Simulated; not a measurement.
**HgF2: two-dimensional strain map**

The calculation used DFT r2SCAN, scalar-relativistic, plane waves, PAW. Cutoff 500 eV, Γ-centred 8×8×8 k-points, Gaussian smearing of 0.05 eV. Spin–orbit coupling is left out, which can shift energies with elements as heavy as these. No spin polarisation. Energies are free energies at this smearing, counted from the undisturbed cell; pressure is positive in compression.

Reference structure (as given, not relaxed at this level; it stands at 0.4 GPa, and it needn't be the usual structure):

```
CELL_PARAMETERS angstrom
0.00000 2.77000 2.77000
2.77000 0.00000 2.77000
2.77000 2.77000 0.00000
ATOMIC_POSITIONS crystal
Hg 0.00000 0.00000 0.00000
F 0.25000 0.25000 0.25000
F 0.75000 0.75000 0.75000
```

The cell is strained by p along both x and y and by q along z, fractional coordinates fixed. Points are written (p, q).

p was sampled at -0.080, -0.040, 0.000, 0.040, 0.080 and q at -0.080, -0.040, 0.000, 0.040, 0.080.

Question: Where on the computed points is the energy highest, and how high?

Answer: At (-0.080, -0.080): 388.4 meV/atom.

Question: Away from (0, 0), which computed point is lowest?

Answer: (0.000, 0.040): 9.3 meV/atom.

The map, in meV/atom:

```
 p \ q  -0.080  -0.040  0.000  0.040  0.080
-0.080   388.4   260.7  173.0  120.0   97.6
-0.040   161.1    84.7   40.7   24.5   32.5
 0.000    54.2    13.5    0.0    9.3   38.0
 0.040    37.4    21.0   28.0   54.1   96.3
 0.080    87.2    86.5  106.5  143.0  193.0
```

Timing: 24 of the runs behind this (r2SCAN single point; inputs of 3 atoms) took 3.6 to 12 s of wall time each (median 6.7 s), on one thread of Arm Neoverse V1. Launch command: `dft run input.yaml --threads 1 --pin off --max-ram 2560MiB --backend cpu --events-out ev --progress --plain --runs-dir out`. The hosts were shared, and the program was a development build.
